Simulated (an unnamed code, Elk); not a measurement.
**Pr: Kohn–Sham core eigenvalues**

```yaml
crystal:
  lattice:
    - [-2.09737, 2.09737, 2.09737]
    - [2.09737, -2.09737, 2.09737]
    - [2.09737, 2.09737, -2.09737]
  atoms:
    - { symbol: Pr, position: [0.00000, 0.00000, 0.00000] }
```

Structure from Materials Project entry mp-63 (possibly hypothetical), not relaxed further.

Where the f shell is localised, expect the real compound to differ from this run without U.

Runs of this kind can end on a higher state of the open shell or of the magnetic order, so this needn't be the ground state of the method.

These are results of DFT, PBE, all-electron APW+lo, Dirac cores, scalar-relativistic bands in Elk 11.2.3 with local patches, not measurements.

Sampling and basis: a Γ-centred 10×10×10 k mesh, Fermi–Dirac smearing of 0.0544 eV, R·Kmax = 8 on the mean sphere radius, lmax = 10, spin-polarised from start moments Pr up, ending with a cell moment of 2.82 μB; the unnamed code's LAPW agrees with Elk's plain run of this crystal in finding no gap and within 0.2 μB a magnetic atom in the moment (where the two part, Elk's levels and gaps are left out).

Levels are Kohn–Sham eigenvalues in eV below the Fermi level. Cores are solved by the Dirac equation on point nuclei, without Breit or QED terms; the bands are scalar-relativistic. These are initial-state values: measured binding energies are usually larger (except deep s levels of the heaviest atoms), while splittings and shifts carry over better.

Pr (sphere radius 2.80 bohr, 56.79 e inside): 1s 41778.6, 2s 6717.4, 2p1/2 6348.1, 2p3/2 5865.9, 3s 1449.07, 3p1/2 1292.12, 3p3/2 1196.59, 3d3/2 922.88, 3d5/2 902.30, 4s 287.32, 4p1/2 228.53, 4p3/2 207.88, 4d3/2 111.34, 4d5/2 107.70

Q: What are the spin–orbit splittings of the core shells of Pr?

A: 2p 482.2 eV, 3p 95.5 eV, 3d 20.6 eV, 4p 20.7 eV, 4d 3.6 eV.

Wall times: unnamed code, 86 s, on one thread (processor not recorded). The unnamed code was a development build.
